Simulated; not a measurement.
Input for the program (plane-wave DFT, PAW):

```yaml
crystal:
  lattice:
    - [1.4548931144, 0.8399829312, 4.67483256]
    - [-1.4548931144, 0.8399829312, 4.67483256]
    - [0.0, -1.6799658625, 4.67483256]
  atoms:
    - { symbol: Li, position: [0.0, 0.0, 0.0] }
    - { symbol: Ga, position: [0.5, 0.5, 0.5] }
    - { symbol: O, position: [0.2514761203, 0.2514761203, 0.2514761203] }
    - { symbol: O, position: [0.7485238797, 0.7485238797, 0.7485238797] }
basis:
  ecutwfc: 420
kpoints:
  mp_grid: { grid: [9, 9, 9] }
hamiltonian:
  xc: pbe
scf:
  occupations: { method: gaussian, width: 0.02 }
output:
  forces: true
  stress: true
  eigenvalues: true
  populations: true
```

Run as
```bash
dft run input.yaml --threads 1 --pin off --max-ram 1331MiB --backend cpu --events-out ev --progress --plain --runs-dir out
```

The calculation used DFT PBE, scalar-relativistic, plane waves, PAW.

From the run's log, abridged (final results; tables in files aren't shown):

```
SCF 1 converged in 6 iterations: F = -5125.157530 eV  dr2 = 1.32e-10
SCF converged after 6 iterations
Free energy (F): -5125.157530 eV
Harris-Foulkes:  -5125.157530 eV  (|F-HF|=9.82e-11)
Internal energy: -5125.157530 eV  (E = F + TS)
E sigma→0 (E₀):  -5125.157530 eV
Fermi energy:    9.670977 eV
--- Per-component energies (eV) ---
  E_band       = -84.947389
  E_kinetic    = 491.306877
  E_local      = -2497.446786  (includes V_loc(G=0)·N_el)
  E_nonlocal   = 495.986479
  E_hartree    = 1098.981074
  E_xc         = -227.477724
  E_vxc        = -260.821461  (∫ρ·V_xc dr)
  E_paw        = -2335.745570  (= ΣΔE_a)
  E_vpaw       = -511.939638  (= ΣTr[D̂ρ^β])
  E_aug_tail   = 0.004781  (compensation charges beyond the density's cutoff)
  E_ewald      = -2150.766661
  E_smearing   =  0.000000  (= −TS)
--- Forces (eV/Å), atoms counted from 1 ---
  atom   1  Li     0.00000000     0.00000000     0.00000000
  atom   2  Ga     0.00000000     0.00000000     0.00000000
  atom   3  O      0.00000000     0.00000000    -1.94492164
  atom   4  O      0.00000000     0.00000000     1.94492164
--- Stress (GPa, compression-positive) ---
        3.402103       0.000000       0.000000
        0.000000       3.402103       0.000000
        0.000000       0.000000      -0.465302
  P = ⅓ Tr σ = 2.1130 GPa (21.130 kbar)
--- Band table (eV; the first three rows and the last of 85) ---
  k-point 0: bands = ["-34.3873", "-10.2670", "-8.5935", "-4.9564", "-4.9564", "-4.9359", "-4.7104", "-4.7104", "2.5062", "7.5531", "7.5531", "7.6124", "7.6124", "7.7769", "11.4573", "14.7071", "21.1578", "21.1578"]
  k-point 1: bands = ["-34.3837", "-10.1280", "-8.5926", "-4.9311", "-4.9243", "-4.8988", "-4.7174", "-4.6800", "2.5952", "6.7330", "7.0786", "7.3509", "7.5814", "7.7456", "12.0802", "15.4353", "20.3199", "21.3467"]
  k-point 2: bands = ["-34.3748", "-9.7500", "-8.5909", "-4.9267", "-4.8527", "-4.8156", "-4.7236", "-4.5273", "2.8284", "5.2163", "6.0175", "6.9486", "7.4170", "7.5558", "13.1979", "16.8173", "18.7758", "21.6393"]
  k-point 84: bands = ["-34.3836", "-9.8597", "-8.9773", "-4.9326", "-4.9234", "-4.8782", "-4.7167", "-4.6906", "3.5534", "5.8738", "6.8261", "7.1255", "7.4107", "7.8018", "13.1551", "15.8897", "20.6041", "21.4417"]
--- Löwdin populations: 4 sites ---
  site symbol q [e]
     0     Li      2.2000
     1     Ga     12.1347
     2      O      6.7750
     3      O      6.7750
  spilling = 0.004115 (of n_electrons = 28.000000)
```

The calculation finished and met its thresholds.

Cost: the PBE single point behind this (4 atoms in its input) needed 7 s of wall time on one thread (processor not recorded). The program was a development build.
